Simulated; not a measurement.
## Work and stress of cleavage in SiO2

Level of theory: DFT PBE, scalar-relativistic, plane waves, PAW. Cutoff 420 eV, Γ-centred 5×5×2 k-points, Gaussian smearing of 0.05 eV. No spin polarisation. Energies are free energies at this smearing, counted from the undisturbed cell; pressure is positive in compression.

The undisturbed cell (relaxed at this level; this form isn't the usual structure):

```
Si O
1.0
    -5.10490    0.00000    0.00000
    -2.55245   -4.42097    0.00000
     0.00000    0.00000   11.16937
Si O
6 12
Direct
  0.50000 0.00000 0.87500
  0.50000 0.00000 0.37500
  0.00000 0.50000 0.04167
  0.00000 0.50000 0.54167
  0.50000 0.50000 0.20833
  0.50000 0.50000 0.70833
  0.79204 0.79204 0.95833
  0.79204 0.79204 0.45833
  0.20796 0.58407 0.12500
  0.20796 0.58407 0.62500
  0.41593 0.79204 0.29167
  0.41593 0.79204 0.79167
  0.20796 0.20796 0.95833
  0.20796 0.20796 0.45833
  0.79204 0.41593 0.12500
  0.79204 0.41593 0.62500
  0.58407 0.20796 0.29167
  0.58407 0.20796 0.79167
```

The cut lies on the cell's a–b face, a (0 0 1) plane (indices in the standard cell, whose axes needn't be the Cartesian ones shown) of area 22.57 Å², between layers 0.93 Å apart. Vector c is lengthened by d along the normal with the atoms' Cartesian places fixed: one unrelaxed cut a cell. The traction is positive where the two halves pull on each other.

| d (Å) | energy (J/m²) | traction (GPa) |
| --- | --- | --- |
| -0.30 | 0.99 | -67.4 |
| -0.15 | 0.24 | -32.8 |
| 0.00 | 0.00 | 0.0 |
| 0.25 | 0.54 | 40.0 |
| 0.50 | 1.82 | 59.0 |
| 0.75 | 3.36 | 61.2 |
| 1.00 | 4.79 | 52.1 |
| 1.50 | 6.38 | 15.4 |
| 2.00 | 6.81 | 4.7 |
| 3.00 | 7.03 | 1.0 |
| 4.50 | 7.11 | 0.3 |
| 6.00 | 7.14 | 0.1 |

Task: What are the work of separation and the cleavage stress, and do they fit the universal binding curve?

Result: The energy levels off near W ≈ 7.14 J/m² (the traction is down to 0.1 GPa), the energy of the two unrelaxed faces, 3.57 J/m² each on average. The largest sampled traction is 61.2 GPa at d = 0.75 Å, and a parabola through it and its two neighbours peaks at σ_max ≈ 61.8 GPa, d ≈ 0.67 Å. The curve E = W[1 − (1 + d/ℓ)exp(−d/ℓ)] peaks in traction at d = ℓ with σ_max = W/(eℓ); with 1 J/m² per Å = 10 GPa this W and σ_max give ℓ = 0.43 Å. A parabola through that curve at the same three d peaks at -0.22 Å, against 0.67 Å here, so the traction peaks further out than on that curve. The cut parts unlike faces (O and Si); in an ionic crystal that makes them polar, and the energy then depends on the thickness of the slab. The opened faces are metallic here, and spin polarisation, left out, could lower W. Real crystals break at far lower stress, because cracks concentrate it, and on the plane of lowest W, which needn't be this one.

The cut is rigid; relaxing the faces lowers these energies and usually the stresses.

The gap closes along the scan, which can put kinks into the curve.

Cost: 12 runs of about 9.9 core-minutes in all, on Arm Neoverse V2 (shared hosts).